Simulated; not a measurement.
BeSe:

```xyz
2
Lattice="0.0000 2.5350 2.5350 2.5350 0.0000 2.5350 2.5350 2.5350 0.0000" Properties=species:S:1:pos:R:3 pbc="T T T"
Se    3.8025    3.8025    3.8025
Be    0.0000    0.0000    0.0000
```

Base run:

| Item | Value |
| --- | --- |
| Program | unnamed code |
| Functional | PBEsol |
| Potentials or basis | all-electron LAPW, scalar-relativistic |
| Cutoff | 258 eV (chosen from the basis error) |
| Basis error allowed | 0.001 eV/atom |
| k mesh | 9 × 9 × 9 |
| Occupations | fermi-dirac, width 0.05 eV |
| Spin | no spin polarisation |

Its results: band gap on the k mesh 2.47 eV, indirect (least direct gap 4.54 eV); pressure 2.9 GPa.

**Question.** The run is repeated on the same cell with these changes: functional from PBEsol to LDA. What comes out?

**Answer.** Band gap on the k mesh 2.47 eV, indirect (least direct gap 4.49 eV); pressure 0.6 GPa.

LDA binds more tightly than PBEsol, so the same cell stands under less pressure.

Caveats: the mesh misses the band edges, which the band path finds closer together.

Wall times with 2 atoms in the input: LDA band structure, 8.4 s; PBEsol band structure, 8.9 s. They ran on one thread of Arm Neoverse V2. Each time covers all that its run computed. The hosts were shared, and the program was a development build.
